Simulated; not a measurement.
## SnS2 (P-3m1): gap against strain (epitaxial in the xy plane)

A 3-atom cell of SnS2 started from a crystallographic database, relaxed with r2SCAN+rVV10 in a PAW code, then strained (epitaxial in the xy plane; changes of length per length, axes as in the cell below) with the atoms relaxed again within the symmetry that is left. Space group P-3m1 (No. 164), trigonal; a = 3.661 Å, c = 5.962 Å in the conventional setting, 23.06 Å³ an atom. Sn has 6 S at 2.57 Å; S has 3 Sn at 2.57 Å. (Simulation; spin polarisation is off.)

```xyz
3
Lattice="3.6608 0.0000 0.0000 -1.8304 3.1703 0.0000 0.0000 0.0000 5.9618" Properties=species:S:1:pos:R:3 pbc="T T T"
Sn    0.0000    0.0000    0.0000
S     0.0000    2.1135    1.4642
S     1.8304    1.0568    4.4976
```

Gaps are the least over each mesh (PBE 12×12×4, r2SCAN 12×12×4, HSE06 6×6×4 when unstrained) and the special points, which keep their unstrained names.

| strain (%) | free normal strain (%) | gap, PBE (eV) | gap, r2SCAN (eV) | gap, HSE06 (eV) | edges, HSE06 |
| --- | --- | --- | --- | --- | --- |
| 0.0 | 0.00 | 1.432 | 1.750 | 2.315 | Γ–K (0.23) → (0, 0.464, 0.323) |
| +5.19 | -4.81 | 0.622 | 0.975 | 1.460 | Γ |
| +5.42 | -5.06 | 0.566 | 0.914 | 1.397 | Γ |

Q: Estimate the row for a strain of +4.88 %.

A:

| strain (%) | free normal strain (%) | gap, PBE (eV) | gap, r2SCAN (eV) | gap, HSE06 (eV) | edges, HSE06 |
| --- | --- | --- | --- | --- | --- |
| +4.88 | -4.50 | 0.696 | 1.055 | 1.543 | Γ |

Spin-orbit coupling is left out, which matters wherever the heavy atoms make up the band edges.

Where an edge lies off the special points, it is a point of the mesh or the k point where a search put PBE's edge or least direct gap, reused for the other functionals, whose own edges may lie a little apart.

The meshes of the hybrids are coarse, so their gaps aren't converged to the digits shown.

Wall times with 3 atoms in the input: PBE single point (4 runs), 1.6 to 3 s each; r2SCAN single point (4 runs), 3.6 to 7.4 s each; HSE06 single point (4 runs), 42 to 84 s each. They ran on 4 threads of Arm Neoverse N1 or Arm Neoverse V1. Launch command: `dft run input.yaml --threads 4 --pin off --max-ram 5529MiB --backend cpu --events-out ev --progress --plain --runs-dir out`. The times give a sense of scale, and aren't a controlled comparison. The hosts were shared with other jobs. The program was a development build.
